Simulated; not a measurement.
The calculation used DFT PBE, scalar-relativistic, plane waves, PAW. Settings: cutoff 420 eV, Γ-centred meshes spaced at most about 0.3 Å⁻¹, and about 0.25 Å⁻¹ or finer for metals (2π included), Gaussian smearing. No spin polarisation.

These are static total energies at zero pressure.

**Question.** Which of these relaxed structures of Ga2Pt is the lowest in energy?
A.

```
Ga Pt
1.0
     0.00000    3.00433    3.00433
     3.00433    0.00000    3.00433
     3.00433    3.00433    0.00000
Ga Pt
2 1
Direct
  0.25000 0.25000 0.25000
  0.75000 0.75000 0.75000
  0.00000 0.00000 0.00000
```

B.

```
Ga Pt
1.0
     4.17486    0.00000    0.00000
     0.00000    4.17486    0.00000
     0.00000    0.00000    3.20640
Ga Pt
2 1
Direct
  0.00000 0.50000 0.50000
  0.50000 0.00000 0.50000
  0.50000 0.50000 0.00000
```

C.

```
Ga Pt
1.0
    -1.73467    1.73467    3.96270
     1.73467   -1.73467    3.96270
     1.73467    1.73467   -3.96270
Ga Pt
2 1
Cartesian
  0.0000 0.0000 5.2503
  0.0000 0.0000 2.6751
  0.0000 0.0000 0.0000
```

**Answer.** A. The next of these, C, lies 155 meV/atom higher. Forms: A fluorite type, Fm-3m; C I4/mmm; B P4/mmm. Counting all near atoms (those within 1.25 times the shortest distance at each site; a plus sign parts nearer from farther groups): A has Ga 4+6, Pt 8; C has Ga 10, Pt 10; B has Ga 4+6, Pt 8+2. Origin: A, reached from a cell as deposited in COD, among other starts; B and C, invented. Shaken at random and relaxed again, A came back.

These runs have no spin–orbit coupling, which can matter for Pt. Cells without such a test can be saddle points. Some types were kept out of the candidates beforehand, so the set may lack a known form.
